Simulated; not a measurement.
All numbers below come from DFT PBE, scalar-relativistic, plane waves, PAW. All cells share a 420 eV cutoff and Γ-centred k meshes spaced at most about 0.3 Å⁻¹ (about 0.25 or finer for metals, 2π included). Spin is collinear.

All energies are static (0 K, no zero-point motion).

Two relaxed structures of MnS:

A. (opposed moments near 4.1 μB on the magnetic atoms; signs in the order of the file + − 0 0)

```yaml
crystal:
  lattice:
    - [1.82018, 1.05088, 5.88591]
    - [-1.82018, 1.05088, 5.88591]
    - [0.00000, -2.10176, 5.88591]
  atoms:
    - { symbol: Mn, position: [0.50000, 0.50000, 0.50000] }
    - { symbol: Mn, position: [0.00000, 0.00000, 0.00000] }
    - { symbol: S, position: [0.75000, 0.75000, 0.75000] }
    - { symbol: S, position: [0.25000, 0.25000, 0.25000] }
```

B. (parallel moments up to 2.9 μB)

```yaml
crystal:
  lattice:
    - [3.23586, 0.00000, 0.00000]
    - [-1.61793, 2.80234, 0.00000]
    - [0.00000, 0.00000, 3.10731]
  atoms:
    - { symbol: Mn, position: [0.66667, 0.33333, 0.00000] }
    - { symbol: S, position: [0.33333, 0.66667, 0.50000] }
```

Question: Which is lower in energy, and by how much?

Answer: A is lower, by 195 meV/atom. A has space group R-3m (No. 166), 16.9 Å³/atom and a gap of 0.71 eV on its mesh; B has the tungsten carbide type, space group P-6m2 (No. 187), 14.1 Å³/atom and no gap. Their magnetic states differ too, which can make part of the margin. The lower one is the more open, so pressure narrows the difference. In A, Mn is surrounded by 6 S at 2.57 Å; S has 6 Mn at 2.57 Å. In B, Mn is surrounded by 6 S at 2.43 Å; S is surrounded by 6 Mn at 2.43 Å. Origin: A, reached from a Materials Project cell; B, invented. The two hold different spin states, and a Hubbard U can change their order.

Kohn–Sham gaps at this level usually fall short of measured ones. No Hubbard U is applied to the 3d shell of Mn. The magnetic state reached may not be the lowest. Cells relaxed within their symmetry can be saddle points. Some candidate types were left out of the draw beforehand, so a known form may be missing.
